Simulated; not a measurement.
# HfTeSe4 (P2/m)

Level of theory: DFT r2SCAN, scalar-relativistic, plane waves, PAW.

Plane waves to 500 eV, a k mesh through Γ of 4×8×4 on the computed 6-atom cell and Gaussian smearing (0.02 eV); no spin polarisation.

The structure is relaxed at this level of theory with its symmetry kept. Whether it is the stable form of this composition wasn't checked.

```xyz
6
Lattice="6.4385 0.0000 -0.0119 0.0000 3.8576 0.0000 -0.0552 0.0000 6.8217" Properties=species:S:1:pos:R:3 pbc="T T T"
Hf   -0.0276    1.9288    3.4108
Te    0.0000    0.0000    0.0000
Se    4.8617    0.0000    4.4726
Se    1.5428    1.9288    5.5893
Se    4.8405    1.9288    1.2205
Se    1.5216    0.0000    2.3372
```

**Question.** Formation energy from the elements' standard states (uncorrected)?

**Answer.** -0.756 eV/atom.

**Question.** Generalised Kohn–Sham band gap?

**Answer.** 1.06 eV, direct at B.

**Question.** Löwdin character of the top 1 eV of the valence band?

**Answer.** Se 4p 82 %, Hf 5d 7 %.

**Question.** Löwdin character of the lowest 1 eV of the conduction band?

**Answer.** Hf 5d 40 %, Te 5p 30 %, Se 4p 24 %.

**Question.** Electron masses at the edge by Cartesian direction of the standard setting (m_e; degenerate bands sorted by energy; no spin-orbit coupling)?

**Answer.** x: 0.58; y: 0.18; z: 0.13.

**Question.** Hole masses at the edge by Cartesian direction of the standard setting (m_e; degenerate bands sorted by energy; no spin-orbit coupling)?

**Answer.** x: 1.2; y: 1.5; z: 0.14.

**Question.** Bader charges (e)?

**Answer.** Hf (1 in the cell) 2.10, Te (1 in the cell) 0.95, Se (2 in the cell) -0.87, Se (2 in the cell) -0.65.

Spin-orbit coupling is left out, which matters for the bands of heavy elements. Each cell of HfTeSe4 holds layers, and where no dispersion correction was added their binding is poorly described.

Cost: 3 runs of about 10 core-minutes in all, on Arm Neoverse V1 (shared hosts).